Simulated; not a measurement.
# Axial (c/a) deformation path in RbScS$_{2}$

These are results of DFT LDA, scalar-relativistic, plane waves, PAW, not measurements. The runs took a 420 eV cutoff, a Γ-centred 9×9×9 mesh and Gaussian smearing (0.05 eV). No spin polarisation. Energies are free energies at this smearing, counted from the undisturbed cell; pressure is positive in compression.

The starting cell (as given, not relaxed at this level; it stands at -3.2 GPa):

```xyz
4
Lattice="1.9149 1.1056 7.5520 -1.9149 1.1056 7.5520 0.0000 -2.2112 7.5520" Properties=species:S:1:pos:R:3 pbc="T T T"
Rb    0.0000    0.0000    0.0000
Sc    0.0000    0.0000   11.3280
S     0.0000    0.0000    5.1681
S     0.0000    0.0000   17.4879
```

At fixed volume and fractional coordinates, lengths along (0.000, 0.000, 1.000) are scaled against those across it; ρ is that ratio over its starting value.

| ρ | ΔE (meV/atom) | gap on the mesh (eV) |
| --- | --- | --- |
| 0.800 | 133.0 | 1.48 |
| 0.850 | 73.8 | 1.59 |
| 0.920 | 19.4 | 1.75 |
| 0.960 | 4.0 | 1.68 |
| 1.000 | 0.0 | 1.58 |
| 1.050 | 10.8 | 1.42 |
| 1.100 | 38.6 | 1.24 |
| 1.200 | 141.7 | 0.54 |
| 1.300 | 301.2 | 0.00 |

Where the gap reads zero the k-mesh, chosen for the insulator, is on the coarse side.

Cost: 9 of the runs behind this (LDA single point; inputs of 4 atoms) took 7.2 to 8.3 s of wall time each (median 7.6 s), on one thread (processor not recorded). The program was a development build.
